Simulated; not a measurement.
A first try at a ranking of polymorphs by energy of 2 structures of As, using the program through its Python package.

Contents of `as_r_3m.cif`:
```cif
data_As
_cell_length_a 4.131000
_cell_length_b 4.131000
_cell_length_c 4.131000
_cell_angle_alpha 54.16700
_cell_angle_beta 54.16700
_cell_angle_gamma 54.16700
_symmetry_space_group_name_H-M 'P 1'
_symmetry_Int_Tables_number 1
loop_
_symmetry_equiv_pos_as_xyz
'x, y, z'
loop_
_atom_site_label
_atom_site_type_symbol
_atom_site_fract_x
_atom_site_fract_y
_atom_site_fract_z
As1 As    0.774000    0.774000    0.774000
As2 As    0.226000    0.226000    0.226000
```

Input file `as_pm_3m.vasp`:
```text
As
1.0
   2.70368174    0.00000000    0.00000000
   0.00000000    2.70368174    0.00000000
   0.00000000    0.00000000    2.70368174
As
1
Direct
   0.50000000    0.50000000    0.50000000
```

Script `polymorphs_as.py`:
```python
# -*- coding: utf-8 -*-
"""Polymorphs of As, after relaxing atoms and volume at fixed cell shape."""

from dataclasses import dataclass
import csv
import logging
import sys
import warnings

import dft as az
from ase.io import read
import numpy as np
import spglib

logging.basicConfig(stream=sys.stdout, format="%(name)s: %(message)s")
log = logging.getLogger("dft_job")
log.setLevel(logging.INFO)


@dataclass(frozen=True)
class Settings:
    functional: str = "lda"
    cutoff_ev: int = 40
    k_spacing: float = 0.14
    smearing: str = "fermi_dirac"
    smearing_width: float = 0.05
    max_scf: int = 75


opts = Settings()


def solve(name, crystal):
    calc = (
        crystal.calculation()
        .functional(opts.functional)
        .basis(opts.cutoff_ev)
        .kpoints(spacing=opts.k_spacing)
        .occupations(opts.smearing, width=opts.smearing_width)
        .scf(max_iterations=opts.max_scf)
        .stress()
        .band_table()
    )
    calc = calc.relax(force_tolerance=0.01, max_steps=30, fix_cell=["shape"])
    return calc.run()


def space_group(outcome):
    sites = outcome.report["lattice"]["sites"]
    kinds = sorted({site["symbol"] for site in sites})
    cell = (outcome.lattice.cell_ang, [site["position_frac"] for site in sites], [kinds.index(site["symbol"]) for site in sites])
    return spglib.get_spacegroup(cell, symprec=0.01)


def volume_per_atom(outcome):
    return abs(np.linalg.det(outcome.lattice.cell_ang)) / len(outcome.lattice.sites)

warnings.simplefilter("ignore", az.DeckWarning)

phases = {}
atoms = read("as_r_3m.cif")
r_3m = az.Crystal.from_ase(atoms)
phases["R-3m"] = r_3m
atoms = read("as_pm_3m.vasp", format="vasp")
pm_3m = az.Crystal.from_ase(atoms)
phases["Pm-3m"] = pm_3m

done = {name: solve(name, crystal) for name, crystal in phases.items()}

energy = {name: o.report["energy_sigma0_ev"] / len(o.lattice.sites) for name, o in done.items()}
lowest = min(energy.values())
rows = [(name, len(o.lattice.sites), 1000 * (energy[name] - lowest), space_group(o), volume_per_atom(o)) for name, o in done.items()]
rows.sort(key=lambda row: row[2])
with open("polymorphs.csv", "w", newline="") as handle:
    writer = csv.writer(handle)
    writer.writerow(["phase", "atoms", "dE (meV/atom)", "space group", "V (A^3/atom)"])
    writer.writerows([round(v, 4) if isinstance(v, float) else v for v in row] for row in rows)
print(open("polymorphs.csv").read())
print("lowest in energy:", rows[0][0])
```

Output of `python polymorphs_as.py`:
```text
Traceback (most recent call last):
  File "polymorphs_as.py", line 68, in <module>
    done = {name: solve(name, crystal) for name, crystal in phases.items()}
                  ~~~~~^^^^^^^^^^^^^^^
  File "polymorphs_as.py", line 45, in solve
    return calc.run()
           ~~~~~~~~^^
  ...
dft.StepError: n_bands = 18 exceeds the smallest per-k basis n_pw = 1 on this cell (volume 7.282 Å³); raise `basis.ecutwfc` — the relaxation's steps converged, and the SCF that follows them selects its plane waves again on the cell that they reached, which has fewer than the deck's; a deck that raises the cutoff must drop `checkpoint.read` where its state is then refused
The last result that the run could keep is in <dir> where next_state_free_energy_ev on a file's second line is a number, the run has left its state, where lower_state_in_no_save there is true it has gone on to a lower one that no save has, where lower_state_not_kept there is true it has shown a lower one that it does not keep, where withdrawn there is true it has taken that telling back, where relaxation_convergence_pending there is true the relaxation had not been seen to end on it, where checkpoint_pending there is true a resume need not go on from it, and where ended_on there is non_converged, with further_exchange_loops ahead (goes_on_to, as later_telling there has it, where it stands), the run gives no result, that one neither; one whose goes_on_to is unconverged_end is of a structure not shown to be relaxed.
```
(Library frames cut from the traceback.)

Why does it end like this?

The fault: a cutoff meant in rydberg is read as eV, so the basis is far too small. The correction:

```diff
--- before
+++ after
@@ -22,3 +22,4 @@
     functional: str = "lda"
-    cutoff_ev: int = 40
+    cutoff_ev: int = 450
+    max_scf: int = 75
     k_spacing: float = 0.14
@@ -26,3 +27,2 @@
     smearing_width: float = 0.05
-    max_scf: int = 75
 
@@ -37,5 +37,5 @@
         .basis(opts.cutoff_ev)
+        .scf(max_iterations=opts.max_scf)
         .kpoints(spacing=opts.k_spacing)
         .occupations(opts.smearing, width=opts.smearing_width)
-        .scf(max_iterations=opts.max_scf)
         .stress()
```

After the fix:

```console
$ python polymorphs_as.py
phase,atoms,dE (meV/atom),space group,V (A^3/atom)
R-3m,2,0.0,R-3m (166),20.7771
Pm-3m,1,71.2966,Pm-3m (221),19.0928

lowest in energy: R-3m
```

Atoms and volume are relaxed with the cell's shape held, which in cells of lower than cubic symmetry can hide stresses and shift volumes. The cells come from databases of deposited and of computed structures, and not all need be stable phases. The ranking holds among these structures alone, at zero temperature; the ground state may be another structure. Differences under 10 to 15 meV an atom lie within the error of mesh and functional. Hardware and time: 2.2 min on 1 thread of Arm Neoverse V1, on a shared host, peak memory 0.66 GiB.
